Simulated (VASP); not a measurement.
Runs of VASP 6.6.1 on Ni2H. Symmetry: P3m1, No. 156, trigonal system. Conventional cell: a = 2.516 Å, b = 2.516 Å, c = 4.184 Å, α = 90.00°, β = 90.00°, γ = 120.00°. Ni (site symmetry 3m) has 3 H at 1.80 Å as nearest neighbours. Around Ni (site symmetry 3m) lie 3 H at 1.82 Å. Around H (site symmetry 3m) lie 6 Ni at 1.80 to 1.82 Å. The cell comes from a database or a generator and needn't be the stable form of this composition.

| task | level | potentials or basis | spin | U | fixed moment (μB) | cell | k mesh | cutoff (eV) | smearing | LDAUTYPE | hund's J | k mesh for the DOS | occupations for the DOS | gap on the mesh (eV) | pressure (GPa) | moment (μB) | largest force (eV/Å) |
| --- | --- | --- | --- | --- | --- | --- | --- | --- | --- | --- | --- | --- | --- | --- | --- | --- | --- |
| single point | PBEsol | VASP PAW PBE potentials, release 54 (Ni, H) | collinear, ferromagnetic start | - | - | as given | 12 × 12 × 7 | 520 | gaussian 0.1 eV | - | - | - | - | none | -1.6 | (b) | 0.04 |
| single point | optB88-vdW | VASP PAW PBE potentials, release 64 (Ni, H) | non-collinear, antiferromagnetic start | - | - | as given | 9 × 9 × 5 | 520 | gaussian 0.05 eV | - | - | - | - | none | 7.0 | (a) | 0.11 |
| band structure | r2SCAN+D4+U | VASP PAW PBE potentials, release 54 (Ni, H) | collinear, antiferromagnetic start | Ni d U = 5 eV | 3 | as given | 12 × 12 × 7 | 520 | gaussian 0.05 eV | - | - | - | - | - | 24.6 | 3.00 | 0.52 |
| density of states | PBEsol+U | VASP PAW PBE potentials, release 64 (Ni_GW, H_GW) | collinear, zero start | Ni d U = 4.5 eV, J = 0.5 eV | - | cell strained at random at fixed volume | 12 × 12 × 7 | 550 | fermi-dirac 0.05 eV | 1 | 0.5 | 18 × 18 × 11 | tetrahedron | - | - | 0.00 | - |
| relaxation of cell and atoms | PBEsol+U | VASP PAW PBE potentials, release 64 (Ni, H) | collinear, ferromagnetic start | Ni d U = 3.5 eV, J = 1.0 eV | - | relaxed from: volume scaled by 0.8 | 13 × 13 × 7 | 580 | gaussian 0.01 eV | 1 | 1 | - | - | none | 0.0 | 0.41 | 0.01 |

**Question.** Estimate the missing entries.

**Answer.** (a) 0.02; (b) 0.34.

Caveats: the PAW data sets were made with another functional, which shifts forces and pressure a little; the U is typed as a test and isn't derived for this compound (some runs); the moment is held away from its start (some runs); the total moment is fixed, so each spin has its own Fermi level (some runs); tetrahedron occupations give inexact forces and stress in metals (some runs).

A gap of «none» marks a metal or a gap under the smearing width.

Runs at the PBE level aren't shown here.

Timing: 5 timed runs behind this (inputs of 3 atoms) took 99 s to 15 min of wall time each (median 8.4 min), on one MPI rank of Intel Xeon Platinum 8488C (Sapphire Rapids). For example: PBEsol single point, 99 s; optB88-vdW single point, 8.1 min; r2SCAN+D4+U band structure, 8.4 min; PBEsol+U cell relaxation, 15 min. Each time covers all that its run computed. The hosts were shared with other jobs, which can slow a run.
